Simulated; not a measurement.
Nb₂C: checking dH/dP = V

All numbers below come from DFT PBEsol, scalar-relativistic, plane waves, PAW. Settings: 420 eV cutoff, 15×15×8 k-mesh, Gaussian smearing of 0.10 eV, no spin polarisation.

Starting point, cell and atoms relaxed:

```yaml
crystal:
  lattice:
    - [3.11008, 0.00000, 0.00000]
    - [-1.55504, 2.69341, 0.00000]
    - [0.00000, 0.00000, 4.94667]
  atoms:
    - { symbol: Nb, position: [0.66667, 0.33333, 0.74994] }
    - { symbol: Nb, position: [0.33333, 0.66667, 0.25006] }
    - { symbol: C, position: [0.00000, 0.00000, 0.00000] }
```

Cell and atoms were relaxed at each target pressure within the start's symmetry (P-3m1), at zero temperature; other phases can be more stable under pressure. H = E + PV with P the target; E is the free energy at the smearing used, whose derivative the pressure is, per atom and counted from zero pressure. The mesh named is that at zero pressure; some other pressures ran on another.

```csv
P (GPa),V (Å³/atom),E − E0 (meV),H − H0 (meV)
0,13.812,0.0,0.0
1,13.754,0.2,86.0
4,13.585,2.8,342.0
12,13.181,22.8,1010.0
25,12.629,85.9,2056.5
50,11.797,277.8,3959.6
90,10.813,701.6,6775.4
```

Problem. Thermodynamics gives dH/dP = V along a relaxed path. Integrate V over P by the trapezoid rule and compare with the computed enthalpies.

Solution. With 1 eV/Å³ = 160.22 GPa, each step adds the mean volume times ΔP / 160.22:
```csv
P (GPa),∫V dP (meV),H − H0 (meV),difference (meV)
1,86.0,86.0,0.0
4,342.0,342.0,0.0
12,1010.2,1010.0,0.2
25,2057.3,2056.5,0.8
50,3963.1,3959.6,3.6
90,6785.5,6775.4,10.1
```

V(P) curves upward, so the trapezoid rule runs high; integrating a smooth curve through the same points puts that excess at about 10.6 meV at 90 GPa, against the 10.1 meV found.

Problem. At 90 GPa, how much of the enthalpy change is stored energy and how much is the PV term?

Solution. E rises by 702 meV/atom and PV is 90 × 10.813 / 160.22 = 6074 meV/atom, so PV makes 90 % of ΔH. So between rival structures at high pressure a small difference in volume can outweigh the difference in energy: 1 % of this volume is worth 60.7 meV/atom at this pressure.

Problem. What bulk modulus do the lowest pressures give?

Solution. From the pressures that the runs reached, -1.00 GPa (13.873 Å³) and 1.00 GPa (13.754 Å³), B = −ΔP/Δln V = 2.00 / 0.0086 = 234 GPa, a mean over that range.

Timing: 8 of the runs behind this (inputs of 3 atoms) took 74 s to 2.4 min of wall time each (median 79 s), on one thread (processor not recorded). Among them: PBEsol cell relaxation, 79 s. Launch command: `dft run input.yaml --threads 1 --pin off --max-ram 1331MiB --backend cpu --events-out ev --progress --plain --runs-dir out`. The program was a development build.
